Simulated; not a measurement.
# WS₂: Cr on a W site

Level of theory: DFT PBE+D3(BJ), scalar-relativistic, plane waves, PAW. Run with 420 eV cutoff, 3×3×2 k-mesh, shifted by half a step, Gaussian smearing of 0.01 eV, collinear spin.

Host crystal, relaxed:

```cif
data_structure
_symmetry_space_group_name_H-M 'P 1'
_symmetry_Int_Tables_number 1
_cell_length_a 3.1541
_cell_length_b 3.1541
_cell_length_c 12.1452
_cell_angle_alpha 90.000
_cell_angle_beta 90.000
_cell_angle_gamma 120.000
_cell_volume 104.64
loop_
_atom_site_label
_atom_site_type_symbol
_atom_site_fract_x
_atom_site_fract_y
_atom_site_fract_z
_atom_site_occupancy
W1 W 0.33333 0.66667 0.74985 1
W2 W 0.66667 0.33333 0.25015 1
S1 S 0.33333 0.66667 0.12049 1
S2 S 0.66667 0.33333 0.62020 1
S3 S 0.33333 0.66667 0.37980 1
S4 S 0.66667 0.33333 0.87951 1
```

Supercell of 24 atoms, rows in host cell vectors: -2 0 0; 0 -2 0; 0 0 1. Atoms relax at the host's cell from a start displaced at random by 0.05 Å near the defect, so other minima may exist. The cell is small, so energies carry finite-size errors of tenths of an eV. The host's Kohn–Sham gap is 0.88 eV. Atoms are taken from and returned to the elements' standard states. Charged cells are corrected for image charges with the computed static dielectric tensor (mean 11.7) and aligned with the host's potential at far atoms (alignment terms reach 0.59 eV; the program doubts the alignment in some charges, where it is up to 0.59 eV). No band-filling term is added, and the Fermi level counts from the host's valence band top.

Spin-orbit coupling is left out, which matters for the bands and energies of heavy elements. Starting moments were lost in some runs.

Defect: Cr on a W site at (0.333, 0.667, 0.750) of the host cell.

(1) What is the formation energy of the neutral defect?

(2) Does the neutral defect carry a moment, and how do its surroundings relax?

(3) Charges +1, 0, -1 were computed. Which is stable where in the gap?

Answers

(1) 0.60 eV.

(2) It adds no moment. The nearest neighbours before are 6 S at 2.41 Å; after relaxation the atoms near the site are 6 S at 2.33 Å; the largest move is 0.08 Å.

(3) Among the charges computed the stable one is 0 at the valence band top, changing to -1 at 0.81 eV. In charge +1 the extra carrier would gain by moving to a band edge of the host, so it isn't bound in the gap. In charge +1, -1 the cell has partly filled bands: a level of the defect may be part filled, the carrier may sit in the host's bands, or levels may cross between the k points, so transitions that involve it are doubtful. Levels between neighbouring charges: (+1/0) -0.44 eV, (0/-1) 0.81 eV.

Wall times with 24 atoms in the input, where recorded: PBE+D3(BJ) single point, 1.3 s on 4 threads of AMD EPYC 9R45 (Zen 5); PBE+D3(BJ) relaxation (3 runs), 5.9 to 9.9 min each on 4 threads of AMD EPYC 7R43 (Zen 3). Launch command: `dft run input.yaml --threads 4 --pin off --max-ram 10240MiB --backend cpu --events-out ev --progress --plain --runs-dir out`. This isn't a like-for-like benchmark. The machines were shared with other jobs. The program was a development build.
